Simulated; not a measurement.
## Symmetry broken, then relaxed in ZrS

These are results of an electronic-structure code, DFT PBEsol, scalar-relativistic, plane waves, PAW, not measurements. The runs took a 420 eV cutoff, a Γ-centred 10×10×8 mesh and Gaussian smearing (0.15 eV). No spin polarisation. Energies are free energies at this smearing, counted from the undisturbed cell; pressure is positive in compression.

Zero of the scan (relaxed at this level; it needn't be the usual structure):

```
CELL_PARAMETERS angstrom
0.00000 -2.58308 -2.58308
0.00000 2.58308 -2.58308
5.16615 0.00000 0.00000
ATOMIC_POSITIONS crystal
Zr 0.50000 0.50000 0.50000
Zr 0.00000 0.00000 0.00000
S 0.50000 0.50000 0.00000
S 0.00000 0.00000 0.50000
```

The atoms are displaced (Å, in the unstrained cell):

```
atom ux uy uz
 Zr1  -0.028  -0.092   0.028
 Zr2  -0.028  -0.092   0.028
  S3   0.028   0.092  -0.028
  S4   0.028   0.092  -0.028
```

The atoms are then relaxed in that fixed cell.

Task: Does the relaxation return to the undisturbed structure?

Result: Yes (up to a choice of domain or origin): same space group and volume, and an energy 0.0 meV/atom from it. The disturbance itself cost 64.1 meV/atom. The final space group reads Fm-3m (tolerance 0.05 Å) and the volume changes by 0.00 %.

Final structure:

```xyz
4
Lattice="0.0000 -2.5831 -2.5831 0.0000 2.5831 -2.5831 5.1662 0.0000 0.0000" Properties=species:S:1:pos:R:3 pbc="T T T"
Zr    2.5828   -0.0004   -2.5835
Zr    5.1658   -0.0004   -0.0004
S     0.0003    0.0004   -2.5827
S     2.5834    0.0004   -5.1657
```

The relaxation, step by step (energy from the first step):

```csv
step,ΔE (meV/atom),largest force component (eV/Å),pressure (GPa)
1,0.0,1.320,n/a
2,-55.4,0.438,n/a
3,-64.1,0.005,n/a
4,-64.1,0.005,n/a
```

Cost: 3 runs of about 6.1 core-minutes in all, on Arm Neoverse V2 (shared hosts).